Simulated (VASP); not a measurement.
# TePt (R-3m) in VASP: notebook, part 2 of 2

VASP 6.6.1. Earlier steps stand in the parts before.

## (5) Equation of state, PBEsol, 23.10 Å³/atom (volume scaled by 1.02)

Input file INCAR:

```
  PREC = Accurate
  ENCUT = 520
  EDIFF = 1E-7
  ISMEAR = -1
  SIGMA = 0.05
  LREAL = False
  LASPH = True
  NELM = 80
  ALGO = Normal
  ISIF = 2
  LWAVE = False
  LCHARG = False
  GGA = PS
  NBANDS = 24
```

Input file KPOINTS:

```
Automatic mesh
0
Gamma
  8 8 8
```

Input file POSCAR:

```
TePt
1.0
    1.9946894631      1.1516344985      6.7051475689
   -1.9946894631      1.1516344985      6.7051475689
    0.0000000000     -2.3032689970      6.7051475689
Pt Te
2 2
Direct
    0.1296666667      0.1296666667      0.1296666667
    0.8703333333      0.8703333333      0.8703333333
    0.4020000000      0.4020000000      0.4020000000
    0.5980000000      0.5980000000      0.5980000000
```

On the command line:

```sh
$ cat potpaw_PBE.64/Pt/POTCAR potpaw_PBE.64/Te/POTCAR > POTCAR
$ mpirun -np 1 vasp_std > vasp.out
```

It took 4.5 min on 1 thread of Intel Xeon Platinum 8488C (Sapphire Rapids), shared host; peak memory 0.43 GiB.

The run converged. Its results:

| Quantity | Value |
| --- | --- |
| Free energy | -22.3413 eV |
| Pressure | -2.9 GPa |
| Largest force | 0.180 eV/Å |
| Band gap on the k mesh | none (metal or under the smearing width) |

Caveat: the PAW data sets were made with another functional, which shifts forces and pressure a little.

## (6) Equation of state, PBEsol, 23.56 Å³/atom (volume scaled by 1.04)

INCAR is that of step 5.

KPOINTS is that of step 5.

Input file POSCAR:

```
TePt
1.0
    2.0076423551      1.1591128541      6.7486887082
   -2.0076423551      1.1591128541      6.7486887082
    0.0000000000     -2.3182257083      6.7486887082
Pt Te
2 2
Direct
    0.1296666667      0.1296666667      0.1296666667
    0.8703333333      0.8703333333      0.8703333333
    0.4020000000      0.4020000000      0.4020000000
    0.5980000000      0.5980000000      0.5980000000
```

Potentials or basis: VASP PAW PBE potentials, release 64 (Pt, Te).

On the command line:

```sh
$ cat potpaw_PBE.64/Pt/POTCAR potpaw_PBE.64/Te/POTCAR > POTCAR
$ mpirun -np 1 vasp_std > vasp.out
```

Run time: 4.4 min. Hardware: 1 thread of Intel Xeon Platinum 8488C (Sapphire Rapids), shared host; peak memory 0.44 GiB.

Results (log left out):

```
Free energy            : -22.2961 eV
Pressure               : -5.1 GPa
Largest force          : 0.370 eV/Å
Band gap on the k mesh : none (metal or under the smearing width)
```

Caveat: the PAW data sets were made with another functional, which shifts forces and pressure a little.

## (7) Equation of state, PBEsol, 24.01 Å³/atom (volume scaled by 1.06)

INCAR is that of step 6.

KPOINTS is that of step 6.

Input file POSCAR:

```
TePt
1.0
    2.0204302308      1.1664959376      6.7916751456
   -2.0204302308      1.1664959376      6.7916751456
    0.0000000000     -2.3329918752      6.7916751456
Pt Te
2 2
Direct
    0.1296666667      0.1296666667      0.1296666667
    0.8703333333      0.8703333333      0.8703333333
    0.4020000000      0.4020000000      0.4020000000
    0.5980000000      0.5980000000      0.5980000000
```

On the command line:

```sh
$ cat potpaw_PBE.64/Pt/POTCAR potpaw_PBE.64/Te/POTCAR > POTCAR
$ mpirun -np 1 vasp_std > vasp.out
```

Run time: 4.4 min. Hardware: 1 thread of Intel Xeon Platinum 8488C (Sapphire Rapids), shared host; peak memory 0.44 GiB.

Results (log left out):

```yaml
Free_energy: -22.2279 eV
Pressure: -7.0 GPa
Largest_force: 0.565 eV/Å
Band_gap_on_the_k_mesh: none (metal or under the smearing width)
```

Caveat: the PAW data sets were made with another functional, which shifts forces and pressure a little.

## (8) Equation of state, PBEsol

No new run: the results of the series are fitted here.

Results:

| Property | Result |
| --- | --- |
| Equilibrium volume | 22.57 Å³/atom |
| Bulk modulus at fixed shape and positions | 132 GPa |
| Pressure derivative of the bulk modulus | 5.2 |

Energy against volume, from the lowest point:
| volume (Å³/atom) | energy (meV/atom) |
| --- | --- |
| 21.292 | 33.83 |
| 21.745 | 13.49 |
| 22.198 | 2.58 |
| 22.651 | 0.00 |
| 23.104 | 4.79 |
| 23.557 | 16.09 |
| 24.010 | 33.14 |

Caveat: the cell was scaled at fixed shape and fractional positions, which overstates the stiffness of a crystal with free parameters, most of all of layers and chains; the PAW data sets were made with another functional, which shifts forces and pressure a little. The run has no spin-orbit coupling, so splittings on Pt, Te are missing.

## (9) Equation of state, PBE, 21.29 Å³/atom (volume scaled by 0.94)

Input file INCAR:

```
PREC = Accurate
ENCUT = 520
EDIFF = 1E-7
ISMEAR = -1
SIGMA = 0.05
LREAL = False
LASPH = True
NELM = 60
ALGO = Normal
ISIF = 2
LWAVE = False
LCHARG = False
GGA = PE
NBANDS = 24
```

KPOINTS is that of step 7.

Input file POSCAR:

```
TePt
1.0
    1.9411146507      1.1207030661      6.5250558655
   -1.9411146507      1.1207030661      6.5250558655
    0.0000000000     -2.2414061323      6.5250558655
Pt Te
2 2
Direct
    0.1296666667      0.1296666667      0.1296666667
    0.8703333333      0.8703333333      0.8703333333
    0.4020000000      0.4020000000      0.4020000000
    0.5980000000      0.5980000000      0.5980000000
```

Potentials or basis: VASP PAW PBE potentials, release 64 (Pt, Te).

On the command line:

```sh
$ cat potpaw_PBE.64/Pt/POTCAR potpaw_PBE.64/Te/POTCAR > POTCAR
$ mpirun -np 1 vasp_std > vasp.out
```

Wall time 4.4 min (1 thread of Intel Xeon 6975P-C (Granite Rapids), shared host); peak memory 0.43 GiB.

It converged, with:

- Free energy: -19.4870 eV
- Pressure: 14.7 GPa
- Largest force: 1.223 eV/Å
- Band gap on the k mesh: none (metal or under the smearing width)

Caveat: forces of over 1 eV/Å show positions far from the minimum, so gaps and moduli don't describe the material at rest.

## (10) Equation of state, PBE, 21.75 Å³/atom (volume scaled by 0.96)

Input file INCAR:

```
SYSTEM = TePt
ALGO     = Normal         ! electronic algorithm
EDIFF    = 1E-7           ! SCF threshold, eV
ENCUT    = 520            ! plane-wave cutoff, eV
GGA      = PE             ! functional
ISIF     = 2              ! what is computed and relaxed
ISMEAR   = -1             ! smearing method
LASPH    = .True.         ! aspherical terms in the spheres
LCHARG   = .False.        ! write CHGCAR
LREAL    = .False.        ! projectors in reciprocal space
LWAVE    = .False.        ! write WAVECAR
NBANDS   = 24             ! bands
NELM     = 80             ! most SCF steps
PREC     = Accurate       ! precision mode
SIGMA    = 0.05           ! smearing width, eV
```

Input file KPOINTS:

```
k-points
0
Gamma
  8 8 8
  0 0 0
```

Input file POSCAR:

```
TePt
1.0
    1.9547849226      1.1285956013      6.5710084772
   -1.9547849226      1.1285956013      6.5710084772
    0.0000000000     -2.2571912026      6.5710084772
Pt Te
2 2
Direct
    0.1296666667      0.1296666667      0.1296666667
    0.8703333333      0.8703333333      0.8703333333
    0.4020000000      0.4020000000      0.4020000000
    0.5980000000      0.5980000000      0.5980000000
```

On the command line:

```sh
$ cat potpaw_PBE.64/Pt/POTCAR potpaw_PBE.64/Te/POTCAR > POTCAR
$ mpirun -np 1 vasp_std > vasp.out
```

Run time: 4.4 min. Hardware: 1 thread of Intel Xeon 6975P-C (Granite Rapids), shared host; peak memory 0.42 GiB.

The run converged. Its results:

* Free energy: -19.6318 eV
* Pressure: 10.9 GPa
* Largest force: 0.908 eV/Å
* Band gap on the k mesh: none (metal or under the smearing width)

## (11) Equation of state, PBE, 22.20 Å³/atom (volume scaled by 0.98)

Input file INCAR:

```
PREC = Accurate
ENCUT = 520
EDIFF = 1E-7
ISMEAR = -1
SIGMA = 0.05
LREAL = False
LASPH = True
NELM = 60
ALGO = Normal
ISIF = 2
LWAVE = False
LCHARG = False
GGA = PE
NBANDS = 24
```

Input file KPOINTS:

```
Automatic mesh
0
Gamma
  8 8 8
```

Input file POSCAR:

```
TePt
1.0
    1.9682666240      1.1363792652      6.6163272091
   -1.9682666240      1.1363792652      6.6163272091
    0.0000000000     -2.2727585304      6.6163272091
Pt Te
2 2
Direct
    0.1296666667      0.1296666667      0.1296666667
    0.8703333333      0.8703333333      0.8703333333
    0.4020000000      0.4020000000      0.4020000000
    0.5980000000      0.5980000000      0.5980000000
```

On the command line:

```sh
$ cat potpaw_PBE.64/Pt/POTCAR potpaw_PBE.64/Te/POTCAR > POTCAR
$ mpirun -np 1 vasp_std > vasp.out
```

Run time: 5.5 min. Hardware: 1 thread of Intel Xeon 6975P-C (Granite Rapids), shared host; peak memory 0.43 GiB.

The run converged. Its results:

```yaml
Free_energy: -19.7369 eV
Pressure: 7.6 GPa
Largest_force: 0.619 eV/Å
Band_gap_on_the_k_mesh: none (metal or under the smearing width)
```

## (12) Equation of state, PBE, 23.10 Å³/atom (volume scaled by 1.02)

Input file INCAR:

```
SYSTEM = TePt
ALGO = Normal
EDIFF = 1E-7
ENCUT = 520
GGA = PE
ISIF = 2
ISMEAR = -1
LASPH = .True.
LCHARG = .False.
LREAL = .False.
LWAVE = .False.
NBANDS = 24
NELM = 60
PREC = Accurate
SIGMA = 0.05
```

Input file KPOINTS:

```
k-points
0
Gamma
  8 8 8
  0 0 0
```

Input file POSCAR:

```
TePt
1.0
    1.9946894631      1.1516344985      6.7051475689
   -1.9946894631      1.1516344985      6.7051475689
    0.0000000000     -2.3032689970      6.7051475689
Pt Te
2 2
Direct
    0.1296666667      0.1296666667      0.1296666667
    0.8703333333      0.8703333333      0.8703333333
    0.4020000000      0.4020000000      0.4020000000
    0.5980000000      0.5980000000      0.5980000000
```

Potentials or basis: VASP PAW PBE potentials, release 64 (Pt, Te).

On the command line:

```sh
$ cat potpaw_PBE.64/Pt/POTCAR potpaw_PBE.64/Te/POTCAR > POTCAR
$ mpirun -np 1 vasp_std > vasp.out
```

It took 6.5 min on 1 thread of Intel Xeon 6975P-C (Granite Rapids), shared host; peak memory 0.42 GiB.

It converged, with:

```
Free energy            : -19.8452 eV
Pressure               : 2.1 GPa
Largest force          : 0.117 eV/Å
Band gap on the k mesh : none (metal or under the smearing width)
```

## (13) Equation of state, PBE, 23.56 Å³/atom (volume scaled by 1.04)

Input file INCAR:

```
ALGO = Normal
EDIFF = 1E-7
ENCUT = 520
GGA = PE
ISIF = 2
ISMEAR = -1
LASPH = True
LCHARG = False
LREAL = False
LWAVE = False
NBANDS = 24
NELM = 100
PREC = Accurate
SIGMA = 0.05
```

Input file KPOINTS:

```
k-points
0
Gamma
  8 8 8
```

Input file POSCAR:

```
TePt
1.0
    2.0076423551      1.1591128541      6.7486887082
   -2.0076423551      1.1591128541      6.7486887082
    0.0000000000     -2.3182257083      6.7486887082
Pt Te
2 2
Direct
    0.1296666667      0.1296666667      0.1296666667
    0.8703333333      0.8703333333      0.8703333333
    0.4020000000      0.4020000000      0.4020000000
    0.5980000000      0.5980000000      0.5980000000
```

On the command line:

```sh
$ cat potpaw_PBE.64/Pt/POTCAR potpaw_PBE.64/Te/POTCAR > POTCAR
$ mpirun -np 1 vasp_std > vasp.out
```

It took 6.1 min on 1 thread of Intel Xeon 6975P-C (Granite Rapids), shared host; peak memory 0.4 GiB.

It converged, with:

- Free energy: -19.8558 eV
- Pressure: -0.2 GPa
- Largest force: 0.099 eV/Å
- Band gap on the k mesh: none (metal or under the smearing width)

## (14) Equation of state, PBE, 24.01 Å³/atom (volume scaled by 1.06)

Input file INCAR:

```
SYSTEM = TePt
ALGO = Normal ; EDIFF = 1E-7
ENCUT = 520 ; GGA = PE
ISIF = 2 ; ISMEAR = -1
LASPH = .True. ; LCHARG = .False.
LREAL = .False. ; LWAVE = .False.
NBANDS = 24 ; NELM = 80
PREC = Accurate ; SIGMA = 0.05
```

Input file KPOINTS:

```
k-points
0
Gamma
  8 8 8
  0 0 0
```

Input file POSCAR:

```
TePt
1.0
    2.0204302308      1.1664959376      6.7916751456
   -2.0204302308      1.1664959376      6.7916751456
    0.0000000000     -2.3329918752      6.7916751456
Pt Te
2 2
Direct
    0.1296666667      0.1296666667      0.1296666667
    0.8703333333      0.8703333333      0.8703333333
    0.4020000000      0.4020000000      0.4020000000
    0.5980000000      0.5980000000      0.5980000000
```

On the command line:

```sh
$ cat potpaw_PBE.64/Pt/POTCAR potpaw_PBE.64/Te/POTCAR > POTCAR
$ mpirun -np 1 vasp_std > vasp.out
```

It took 5.3 min on 1 thread of Intel Xeon 6975P-C (Granite Rapids), shared host; peak memory 0.42 GiB.

It converged, with:

```
Free energy            : -19.8418 eV
Pressure               : -2.3 GPa
Largest force          : 0.299 eV/Å
Band gap on the k mesh : none (metal or under the smearing width)
```

## (15) Equation of state, PBE

Potentials or basis: VASP PAW PBE potentials, release 64 (Pt, Te).

This step only gathers the single runs of the series.

Results:

```
Equilibrium volume                        : 23.52 Å³/atom
Bulk modulus at fixed shape and positions : 114 GPa
Pressure derivative of the bulk modulus   : 5.2
```

Energy against volume, from the lowest point:
```tsv
volume (Å³/atom)	energy (meV/atom)
21.292	92.22
21.745	56.00
22.198	29.72
22.651	12.27
23.104	2.66
23.557	0.00
24.010	3.51
```

Caveat: the cell was scaled at fixed shape and fractional positions, which overstates the stiffness of a crystal with free parameters, most of all of layers and chains. The run has no spin-orbit coupling, so splittings on Pt, Te are missing.
